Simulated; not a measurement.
# SiRu: the cost of one run

Computed with an electronic-structure code (DFT PBE, scalar-relativistic, plane waves, PAW, unless a step's input says otherwise).

9 further runs of the same task are left out: 9 set aside as unsound or not needed.

### Step 1. Starting point

Symmetry: Pm-3m, No. 221, cubic system. The conventional cell has a = 2.936 Å, b = 2.936 Å, c = 2.936 Å, α = 90.00°, β = 90.00°, γ = 90.00°. Si (site symmetry m-3m) has 8 Ru at 2.54 Å as nearest neighbours. Ru (site symmetry m-3m) is surrounded by 8 Si at 2.54 Å.

Coordinates:

```cif
data_structure
_symmetry_space_group_name_H-M 'Pm-3m'
_symmetry_Int_Tables_number 221
_cell_length_a 2.9360
_cell_length_b 2.9360
_cell_length_c 2.9360
_cell_angle_alpha 90.000
_cell_angle_beta 90.000
_cell_angle_gamma 90.000
_cell_volume 25.31
loop_
_atom_site_label
_atom_site_type_symbol
_atom_site_symmetry_multiplicity
_atom_site_Wyckoff_symbol
_atom_site_fract_x
_atom_site_fract_y
_atom_site_fract_z
_atom_site_occupancy
Si1 Si 1 b 0.50000 0.50000 0.50000 1
Ru1 Ru 1 a 0.00000 0.00000 0.00000 1
```

It goes back to an entry of the Materials Project, which need not be the stable form.

It is the result of an earlier relaxation at this level (volume 12.65 Å³/atom; gap on the mesh: none (metal)).

### Step 2. Plan of the line

The energy is mapped over a normal mode and a strain (zone-centre modes of the cell shown) (x along [1 0 0], y along [0 1 0], z along [0 0 1] of the conventional cell).

First coordinate, amplitude of mode 4 (221 cm⁻¹), largest displacement in the unstrained cell: 11 values from −0.305 Å. Second coordinate, equal normal strain along x, y and z: 7 values from −2.50 %.

Nothing else is relaxed (the pattern is fixed in fractional coordinates). Energies count from the relaxed high-symmetry cell. Points are written as (first, second).

The modes come from a phonon run on the reference cell, made beforehand.

Displacement patterns for an amplitude of 1 (Å):

| atom | x1 | y1 | z1 |
| --- | --- | --- | --- |
| Si1 | 1.000 | 0.000 | 0.000 |
| Ru2 | -0.278 | 0.000 | 0.000 |

### Step 3. Grid point (−0.305 Å, −2.50 %)

The input, input.yaml:

```yaml
crystal:
  lattice:
    - [2.8625704857, 0.0, 0.0]
    - [0.0, 2.8625704857, 0.0]
    - [0.0, 0.0, 2.8625704857]
  atoms:
    - { symbol: Si, position: [0.3961160951, 0.5, 0.5] }
    - { symbol: Ru, position: [0.0288669187, 0.0, 0.0] }
basis:
  ecutwfc: 420
kpoints:
  mp_grid: { grid: [16, 16, 16] }
hamiltonian:
  xc: pbe
scf:
  occupations: { method: gaussian, width: 0.15 }
output:
  forces: true
  stress: true
  eigenvalues: true
```

Started as:

```sh
dft run input.yaml --threads 1 --pin off --max-ram 2048MiB --backend cpu --events-out ev --progress --plain --runs-dir out
```

What time and memory should one allow on 1 thread of Arm Neoverse V1, shared host?

About 10 s, with a peak of 0.42 GiB.
